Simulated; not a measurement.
SbAs:

```
CELL_PARAMETERS angstrom
2.03271 1.17359 3.71659
-2.03271 1.17359 3.71659
0.00000 -2.34718 3.71659
ATOMIC_POSITIONS crystal
Sb 0.77090 0.77090 0.77090
As 0.22910 0.22910 0.22910
```

The cell is a database's computed one.

A run of the program on this cell left the log below. Logs are shortened: lines on timing, memory, paths and dates and some standing lists are left out, and cuts for length are marked.

```text
Warning: RAYON_NUM_THREADS=1 ignored (pool sized by the plan → 1); use --threads N
LAPW: plane waves up to 7.581 Å⁻¹, error target 3.0e-3 eV per atom; small_component_spin mean_spin; As in spheres of 1.320 Å, 23 of its electrons in bands, Dirac shells []; Sb in spheres of 1.409 Å, 23 of its electrons in bands, Dirac shells [] (how accurate: hamiltonian.pseudopotentials.lapw.basis_error, Limitations)
Engine: dft, x86_64-unknown-linux-gnu
Pseudopotentials: kind: all_electron
Pseudopotential: Sb, LAPW, valence charge 23, lapw/all_electron/scalar/gaussian/Sb, Koelling and Harmon's equation, gaussian nucleus
Pseudopotential: As, LAPW, valence charge 23, lapw/all_electron/scalar/gaussian/As, Koelling and Harmon's equation, gaussian nucleus
Functional definition: PBE
  parameter kappa = 0.804
  parameter beta = 0.06672455060314922
  exchange = pbe_x(kappa = kappa, mu = beta*pi^2/3)
  correlation = pbe_c(beta = beta)
Crystal: 2 atoms, lattice volume = 53.197 Å³
Basis set: ecut = 218.94283083389743 eV, 399 PW (Γ), FFT grids on a1−a3, a2−a3, a3, exchange–correlation at level 2
Bands: 28, of which v1, the nominal top of the filled ones, is band 23 counted from 1 (22 counted from 0)
Symmetry: 6 space group operations
Space group: R3m (ITA 160), of the structure as read, at distance tolerance 3.8e-5 Å
k-points: 32 of 216 (time reversal used)
Non-local potential: Sb, projectors of the file, none
Non-local potential: As, projectors of the file, none
Initial density: superposition of atomic densities (chi_scale 0.1, normalization cell, long waves kept (reshape's long-wave potential 0.00 eV rms))
Initial wavefunctions: plane waves of lowest kinetic energy (no species holds an atomic orbital)
Functional: x = pbe(κ = 0.804, μ = 0.2195149727645171), c = pbe(β = 0.06672455060314922)
iter 1 solved again at ethr=6.39e-4 eV; its pass at ethr=1.00e-1 eV (dr2=2.94e-1 eV) is discarded
SCF iter   1: F=—  HF=-237892.224995 eV  |F-HF|=—  |Δ(HF+E_count)|=         —  Δρ=1.90e-2  dr2=2.95e-1  ethr=6.39e-4  ⟨swp⟩=2.2  Hψ=5694  notcnv=0
preconditioner: auto → none  [insulator: Δε(μ)=0.615 eV  Ē_g=10.193 eV  σ=0.040 eV  W_gap=0.53  n_scr=14 (ndim 8)  ℏωp=16.1 eV  f_vac=0.021  D(μ)=0.39/eV (n_scr^D=0)  ε∞_Penn≈3.5]
SCF iter   2: F=—  HF=-237892.177700 eV  |F-HF|=—  |Δ(HF+E_count)|=   4.73e-2  Δρ=8.42e-3  dr2=4.46e-2  ethr=6.39e-4  ⟨swp⟩=2.1  Hψ=2760  notcnv=0
SCF iter   3: F=—  HF=-237892.165880 eV  |F-HF|=—  |Δ(HF+E_count)|=   1.18e-2  Δρ=4.56e-3  dr2=1.07e-2  ethr=9.70e-5  ⟨swp⟩=2.0  Hψ=2749  notcnv=0
iter 4 solved again at ethr=2.24e-6 eV; its pass at ethr=2.33e-5 eV (dr2=1.03e-3 eV) is discarded
SCF iter   4: F=—  HF=-237892.166040 eV  |F-HF|=—  |Δ(HF+E_count)|=         —  Δρ=1.48e-3  dr2=1.03e-3  ethr=2.24e-6  ⟨swp⟩=2.0  Hψ=4417  notcnv=0
the basis was enlarged: its passes take 55.2 KiB over the memory plan, 1 of 1 planned eigensolver slots
SCF iter   5: F=—  HF=-237892.165875 eV  |F-HF|=—  |Δ(HF+E_count)|=   1.65e-4  Δρ=2.59e-4  dr2=3.19e-5  ethr=2.24e-6  ⟨swp⟩=2.0  Hψ=2592  notcnv=0
SCF iter   6: F=—  HF=-237892.165885 eV  |F-HF|=—  |Δ(HF+E_count)|=   1.03e-5  Δρ=3.58e-5  dr2=5.25e-7  ethr=6.94e-8  ⟨swp⟩=2.6  Hψ=2617  notcnv=0
SCF iter   7: F=-237892.165886 eV  HF=-237892.165886 eV  |F-HF|=3.07e-8  |Δ(HF+E_count)|=   1.17e-7  Δρ=8.20e-6  dr2=3.08e-8  ethr=1.14e-9  ⟨swp⟩=3.0  Hψ=2695  notcnv=0
SCF 1 converged in 7 iterations: F = -237892.165886 eV  dr2 = 3.08e-8
SCF converged after 7 iterations
Free energy (F): -237892.165886 eV
Harris-Foulkes:  -237892.165886 eV  (|F-HF|=3.07e-8)
Internal energy: -237892.164188 eV  (E = F + TS)
E sigma→0 (E₀):  -237892.165037 eV
Entropy (-TS):   -0.001698 eV (-0.849 meV/atom)
Fermi energy:    11.599769 eV
--- Per-component energies (eV) ---
  E_band       = -2194.965033
  E_kinetic    = 248768.755846
  E_xc         = -6925.266034
  E_electrostatic = -479735.654000  (all electrons and nuclei)
  E_smearing   = -0.001698  (= −TS)
  E_closure    = 0.000000  (closes the sum)
  E_atoms      = -237883.323395  (free atoms, spherical and without spin; not in F)
  Σ components = -237892.165886   (vs F -237892.165886, Δ=0.00e0)
  Basis errors (estimates in eV, not in F): energy 1.2e-3 per atom: plane waves 1.1e-3 (6.5e-4 summed), levels above the bands 2.1e-70, relativity 9.0e-8, radial functions 1.3e-4, core shells 1.2e-8; eigenvalues (radial functions only) 1.4e-5; not estimated: angular momenta, meshes, grids; target (lapw.basis_error) 3.0e-3; muffin-tin radii As 1.320 Å, Sb 1.409 Å
--- Forces (eV/Å), atoms counted from 1 ---
  atom   1  Sb     0.00000000    -0.00000000    -0.10998074
  atom   2  As     0.00000000     0.00000000     0.10996747
  max |Σ_I F_I| component: 1.33e-5 eV/Å
--- Stress (GPa, compression-positive) ---
        1.317378      -0.000000       0.000000
       -0.000000       1.317378      -0.000000
        0.000000      -0.000000       0.421267
  P = ⅓ Tr σ = 1.0187 GPa (10.187 kbar)
--- Band table (eV; the first three rows and the last of 32) ---
  k-point 0: bands = ["-173.8823", "-132.9677", "-117.2588", "-117.2588", "-117.2449", "-85.9461", "-85.9461", "-85.9196", "-24.2964", "-24.2964", "-24.2842", "-24.2842", "-24.2781", "-17.7637", "-17.7637", "-17.7352", "-17.7352", "-17.7288", "-1.9176", "6.1325", "9.4088", "9.8576", "9.8576", "13.5562", "14.5169", "14.5169", "17.7603", "17.7603"]
  k-point 1: bands = ["-173.8823", "-132.9677", "-117.2588", "-117.2588", "-117.2449", "-85.9461", "-85.9461", "-85.9196", "-24.2963", "-24.2961", "-24.2842", "-24.2842", "-24.2780", "-17.7643", "-17.7616", "-17.7360", "-17.7358", "-17.7273", "-1.6007", "5.1366", "9.4097", "9.7039", "10.0264", "13.4731", "13.8939", "14.0428", "16.8491", "17.4220"]
  k-point 2: bands = ["-173.8823", "-132.9677", "-117.2588", "-117.2588", "-117.2449", "-85.9461", "-85.9461", "-85.9196", "-24.2961", "-24.2955", "-24.2841", "-24.2841", "-24.2776", "-17.7656", "-17.7574", "-17.7376", "-17.7370", "-17.7242", "-0.6951", "3.1971", "9.2923", "9.4559", "10.6327", "12.3039", "12.7802", "13.1504", "17.7550", "18.8183"]
  k-point 31: bands = ["-173.8823", "-132.9677", "-117.2588", "-117.2588", "-117.2449", "-85.9461", "-85.9461", "-85.9196", "-24.2963", "-24.2963", "-24.2838", "-24.2838", "-24.2779", "-17.7649", "-17.7649", "-17.7335", "-17.7335", "-17.7271", "-0.7045", "2.4771", "10.1821", "10.1821", "11.0731", "12.3611", "12.3611", "13.1597", "18.8746", "21.2290"]
```

Question: Write the input and the command behind it.

Answer: Single point with PBE, no spin polarisation. The files as run (others can give the same):

input.yaml
```yaml
crystal:
  lattice:
    - [2.0327141219, 1.1735880455, 3.7165943]
    - [-2.0327141219, 1.1735880455, 3.7165943]
    - [0.0, -2.3471760909, 3.7165943]
  atoms:
    - { symbol: Sb, position: [0.77090159, 0.77090159, 0.77090159] }
    - { symbol: As, position: [0.22910041, 0.22910041, 0.22910041] }
kpoints:
  mp_grid: { grid: [6, 6, 6] }
scf:
  occupations: { method: fermi_dirac, width: 0.04 }
hamiltonian:
  xc: pbe
  pseudopotentials: { kind: all_electron, lapw: { basis_error: 0.003 } }
output:
  forces: true
  stress: true
  eigenvalues: true
```

Potentials or basis: all-electron LAPW, scalar-relativistic.
Launch:
```bash
$ dft run input.yaml --threads 1 --pin off --max-ram 3072MiB --backend cpu --events-out ev --progress --plain --runs-dir out
```

Caveat: the k mesh is thin for a metal, which can move the energy by tens of meV per atom.

Time and hardware: the PBE single point behind this (2 atoms in its input) took 26 s on one thread of Intel Xeon at 2.5 GHz (Skylake/Cascade Lake), with a peak memory of 0.29 GiB. The host was shared, and the program was a development build.
